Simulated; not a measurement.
## How much do the gradients of CdSe with Sn replacing Cd depend on the method?

Cell: a supercell of CdSe (wurtzite type, P6_3mc) built from a structure deposited in the COD, with the ions relaxed around the defect (PBE).

Space group P3m1 (No. 156); a = 8.6000, c = 14.0400 Å, γ = 120.00°.

```
site  Wyckoff  site symmetry       x       y       z
  Sn       1a            3m.  0.0000  0.0000  0.0206
 Cd2       1a            3m.  0.0000  0.0000  0.4868
 Cd3       3d            .m.  0.0070  0.5035  0.9985
 Cd4       3d            .m.  0.9924  0.4962  0.5054
 Cd9       3d            .m.  0.1730  0.8270  0.2579
Cd10       3d            .m.  0.1650  0.8350  0.7434
Cd15       1c            3m.  0.6667  0.3333  0.2466
Cd16       1c            3m.  0.6667  0.3333  0.7597
Se17       1a            3m.  0.0000  0.0000  0.2277
Se18       1a            3m.  0.0000  0.0000  0.6784
Se19       3d            .m.  0.0020  0.5010  0.1867
Se20       3d            .m.  0.9944  0.4972  0.6917
Se25       3d            .m.  0.1713  0.8287  0.4449
Se26       3d            .m.  0.1678  0.8322  0.9314
Se31       1c            3m.  0.6667  0.3333  0.4345
Se32       1c            3m.  0.6667  0.3333  0.9461
```

One atom of each set is listed.

First run. All values are calculated (DFT, PBE, plane waves and PAW, scalar-relativistic, 420 eV cutoff, Γ-centred 3×3×2 k-points, Fermi–Dirac smearing 0.01 eV), not measured.

```tsv
site	V_zz (10²¹ V/m²)	η
Sn	-4.35	0.00
Cd2	4.44	0.00
Cd3	1.53	0.40
Cd4	0.91	0.62
Cd9	-2.46	0.52
Cd10	2.90	0.18
Cd15	0.80	0.00
Cd16	-1.54	0.00
Se17	-11.79	0.00
Se19	-1.73	0.76
Se20	-1.15	0.44
Se25	-1.88	0.25
Se26	-1.47	0.51
Se31	1.70	0.00
```

Second run. The same atoms and settings, except that the functional is r2SCAN and the cutoff is 500 eV.

Problem. Given the first result, estimate the second.

Solution. 

```json
{"site": "Sn", "V_zz": "-4.00", "η": "0.00", "change of V_zz": "+0.35"}
{"site": "Cd2", "V_zz": "4.90", "η": "0.00", "change of V_zz": "+0.46"}
{"site": "Cd3", "V_zz": "1.62", "η": "0.39", "change of V_zz": "+0.09"}
{"site": "Cd4", "V_zz": "0.97", "η": "0.62", "change of V_zz": "+0.06"}
{"site": "Cd9", "V_zz": "-2.59", "η": "0.52", "change of V_zz": "-0.13"}
{"site": "Cd10", "V_zz": "3.09", "η": "0.18", "change of V_zz": "+0.19"}
{"site": "Cd15", "V_zz": "0.86", "η": "0.00", "change of V_zz": "+0.06"}
{"site": "Cd16", "V_zz": "-1.61", "η": "0.00", "change of V_zz": "-0.07"}
{"site": "Se17", "V_zz": "-11.92", "η": "0.00", "change of V_zz": "-0.13"}
{"site": "Se19", "V_zz": "-1.60", "η": "0.76", "change of V_zz": "+0.13"}
{"site": "Se20", "V_zz": "-1.10", "η": "0.40", "change of V_zz": "+0.05"}
{"site": "Se25", "V_zz": "-2.05", "η": "0.25", "change of V_zz": "-0.17"}
{"site": "Se26", "V_zz": "-0.74", "η": "0.93", "change of V_zz": "+0.73"}
{"site": "Se31", "V_zz": "1.59", "η": "0.00", "change of V_zz": "-0.11"}
```

The largest change of V_zz is on Se26, from -1.47 to -0.74. In per cent, |V_zz| changes by -8 on Sn, +5 to +10 on Cd, -50 to +9 on Se (all sites that start above 0.5). Where |V_zz| stays above 0.1, η moves most on Se26, from 0.51 to 0.93. The table leaves out 2 of the 16 sites, with |V_zz| up to 2.24; their tensors move by 0.04 at most along any direction. The statements above cover all sites. Isomer shifts (Sn against SnO₂, from the density at the nucleus and a line fitted to measured compounds for each functional; the lines scatter by about 0.1 mm/s, so smaller changes between functionals mean little): Sn 3.80 → 3.86 mm/s.

The defect repeats with the cell of 32 atoms, so it feels its images: sites between two images don't show the values beside a lone defect, and zeros or small values of η there can come from the images' arrangement. Cd and Se carry a gradient in the pure host already, so the values there aren't the defect's effect alone. The relaxation keeps the site symmetry 3m of the start, so the impurity can move only along its axis; a start off the site could end lower. Without spin–orbit coupling (the program notes it for Cd and Sn) the gradients can shift by some per cent, and by up to a factor of two, as the program warns.
For the first run: With a gap of 0.2 eV on this mesh, small gradients can still move by 0.1 × 10²¹ V/m² or more as the k-mesh gets denser.
For the second run: With these PAW files V_zz is typically within 2 to 3 % of all-electron values, but misses above 10 % occur on Sn. With a gap of 0.4 eV on this mesh, small gradients can still move by 0.1 × 10²¹ V/m² or more as the k-mesh gets denser.

Cost: of two timed runs behind this (inputs of 32 atoms), the shorter took 3 min of wall time and the longer 11 min, on 4 threads of Arm Neoverse V2. Launch command: `dft run input.yaml --threads 4 --pin off --max-ram 8192MiB --backend cpu --events-out ev --progress --plain --runs-dir out`. The machines were shared, so the times are rough. The program was a development build.
